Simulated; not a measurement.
The following input was run with an electronic-structure code.

```yaml
crystal:
  lattice:
    - [4.2438691011, 0.0, 0.0]
    - [0.0, 4.2438691011, 0.0]
    - [0.0, 0.0, 6.3142669203]
  atoms:
    - { symbol: Na, position: [0.0, 0.0, 0.0] }
    - { symbol: Sb, position: [0.5, 0.5, 0.5] }
    - { symbol: Se, position: [0.0, 0.0, 0.5] }
    - { symbol: Se, position: [0.5, 0.5, 0.0] }
basis:
  ecutwfc: 420
kpoints:
  mp_grid: { grid: [10, 10, 8] }
hamiltonian:
  xc: pbe
scf:
  occupations: { method: gaussian, width: 0.1 }
output:
  forces: true
  stress: true
  eigenvalues: true
  populations: true
```

Command:
```bash
dft run input.yaml --threads 1 --pin off --max-ram 1331MiB --backend cpu --events-out ev --progress --plain --runs-dir out
```

The calculation used DFT PBE, scalar-relativistic, plane waves, PAW.

Part of what the program printed, abridged:

```
Pseudopotentials: kind: paw
Pseudopotential: Na, paw, valence charge 9, recommended cutoff 420 eV (normal)
Pseudopotential: Sb, paw, valence charge 15, recommended cutoff 420 eV (normal)
Pseudopotential: Se, paw, valence charge 16, recommended cutoff 420 eV (normal)
Functional definition: PBE
Crystal: 4 atoms, lattice volume = 113.723 Å³
Basis set: ecut = 420 eV, 2221 PW (Γ), exchange–correlation on 60×60×90 points (8 copies of the dense FFT grid, shifted against one another)
Bands: 34, of which v1, the nominal top of the filled ones, is band 28 counted from 1 (27 counted from 0)
Symmetry: 16 space group operations
Space group: P4/mmm (ITA 123), of the structure as read, at distance tolerance 4.8e-5 Å
k-points: 105 of 800
Initial density: superposition of atomic densities (neutral atoms: chi_scale 0, normalization atom), corrected by the library's trained network
Initial wavefunctions: pseudopotential atomic-orbital guess
Functional: x = pbe(κ = 0.804, μ = 0.21951497), c = pbe(β = 0.06672455)
SCF iter   1: F=—  HF=-18910.898309 eV  |F-HF|=—  |Δ(HF+E_count)|=         —  Δρ=2.93e-3  dr2=4.54e-2  ethr=1.77e-3  ⟨swp⟩=7.6  Hψ=14991  notcnv=0  defer=2
SCF iter   2: F=—  HF=-18910.899803 eV  |F-HF|=—  |Δ(HF+E_count)|=   1.49e-3  Δρ=4.04e-3  dr2=8.41e-2  ethr=8.10e-5  ⟨swp⟩=2.0  Hψ=5359  notcnv=0  defer=103
SCF iter   3: F=—  HF=-18910.890578 eV  |F-HF|=—  |Δ(HF+E_count)|=   9.23e-3  Δρ=4.25e-4  dr2=8.66e-4  ethr=8.10e-5  ⟨swp⟩=2.0  Hψ=3814  notcnv=0  defer=103
SCF iter   4: F=—  HF=-18910.890497 eV  |F-HF|=—  |Δ(HF+E_count)|=   8.06e-5  Δρ=1.53e-4  dr2=5.22e-5  ethr=1.55e-6  ⟨swp⟩=2.4  Hψ=4700  notcnv=0  defer=103
SCF iter   5: F=—  HF=-18910.890494 eV  |F-HF|=—  |Δ(HF+E_count)|=   3.66e-6  Δρ=2.24e-5  dr2=6.21e-7  ethr=9.32e-8  ⟨swp⟩=2.0  Hψ=5162  notcnv=0  defer=63
SCF iter   6: F=-18910.890494 eV  HF=-18910.890494 eV  |F-HF|=2.03e-8  |Δ(HF+E_count)|=   2.91e-7  Δρ=8.55e-6  dr2=9.29e-8  ethr=1.79e-10  ⟨swp⟩=9.9  Hψ=17250  notcnv=0
SCF 1 converged in 6 iterations: F = -18910.890494 eV  dr2 = 9.29e-8
SCF converged after 6 iterations
Free energy (F): -18910.890494 eV
Harris-Foulkes:  -18910.890494 eV  (|F-HF|=2.03e-8)
Internal energy: -18910.881935 eV  (E = F + TS)
E sigma→0 (E₀):  -18910.886214 eV
Entropy (-TS):   -0.008559 eV (-2.140 meV/atom)
Fermi energy:    5.691530 eV
--- Per-component energies (eV) ---
  E_band       = -1235.810407
  E_kinetic    = 558.511102
  E_local      = -8067.103416  (includes V_loc(G=0)·N_el)
  E_nonlocal   = -715.330271
  E_hartree    = 3710.747550
  E_xc         = -383.449349
  E_vxc        = -339.334426  (∫ρ·V_xc dr)
  E_paw        = -8659.702458  (= ΣΔE_a)
  E_vpaw       = -94.066998  (= ΣTr[D̂ρ^β])
  E_aug_tail   = -0.001215  (compensation charges beyond the density's cutoff)
  E_ewald      = -5354.553878
  E_smearing   = -0.008559  (= −TS)
--- Forces (eV/Å), atoms counted from 1 ---
  atom   1  Na     0.00000000     0.00000000     0.00000000
  atom   2  Sb     0.00000000     0.00000000     0.00000000
  atom   3  Se     0.00000000     0.00000000     0.00000000
  atom   4  Se     0.00000000     0.00000000     0.00000000
--- Stress (GPa, compression-positive) ---
       -2.745675       0.000000       0.000000
        0.000000      -2.745675       0.000000
        0.000000       0.000000      -7.633785
  P = ⅓ Tr σ = -4.3750 GPa (-43.750 kbar)
--- Band table (eV; the first three rows and the last of 105) ---
  k-point 0: bands = ["-44.9148", "-41.7338", "-41.7327", "-41.5908", "-41.5908", "-41.5458", "-40.5711", "-40.5223", "-40.5223", "-40.3818", "-40.3791", "-23.9349", "-23.9253", "-23.8936", "-23.8936", "-23.8809", "-16.8586", "-16.8213", "-16.8213", "-7.4484", "-5.4905", "-1.7866", "1.7155", "2.5801", "2.5801", "5.0342", "5.6754", "5.6754", "9.3394", "9.3394", "9.4503", "9.5030", "9.5950", "12.8004"]
  k-point 1: bands = ["-44.9148", "-41.7338", "-41.7327", "-41.5908", "-41.5908", "-41.5458", "-40.5711", "-40.5223", "-40.5223", "-40.3818", "-40.3791", "-23.9349", "-23.9253", "-23.8936", "-23.8936", "-23.8809", "-16.8586", "-16.8213", "-16.8213", "-7.4390", "-5.5030", "-1.8428", "1.8865", "2.5866", "2.5866", "5.0054", "5.6561", "5.6561", "8.9979", "9.3173", "9.3173", "9.6205", "9.6933", "12.9386"]
  k-point 2: bands = ["-44.9148", "-41.7338", "-41.7327", "-41.5908", "-41.5908", "-41.5458", "-40.5711", "-40.5223", "-40.5223", "-40.3818", "-40.3791", "-23.9349", "-23.9253", "-23.8936", "-23.8936", "-23.8809", "-16.8587", "-16.8213", "-16.8213", "-7.4155", "-5.5341", "-1.9645", "2.3187", "2.6025", "2.6025", "4.9497", "5.6094", "5.6094", "8.1136", "9.2688", "9.2688", "9.6871", "10.0868", "12.5438"]
  k-point 104: bands = ["-44.9146", "-41.7339", "-41.7326", "-41.5908", "-41.5908", "-41.5458", "-40.5710", "-40.5223", "-40.5223", "-40.3818", "-40.3790", "-23.9299", "-23.9280", "-23.8945", "-23.8945", "-23.8775", "-16.8579", "-16.8264", "-16.8264", "-6.3949", "-5.2891", "-3.0589", "0.8663", "0.8663", "4.1428", "4.2371", "4.2371", "5.3995", "5.9644", "10.3546", "10.3546", "11.7798", "11.7798", "11.8063"]
--- Löwdin populations: 4 sites ---
  site symbol q [e]
     0     Na      8.3696
     1     Sb     14.4224
     2     Se     16.4169
     3     Se     16.6757
  spilling = 0.002062 (of n_electrons = 56.000000)
```

The run converged.

The PBE single point behind this (4 atoms in its input) took 43 s of wall time on one thread (processor not recorded). The program was a development build.
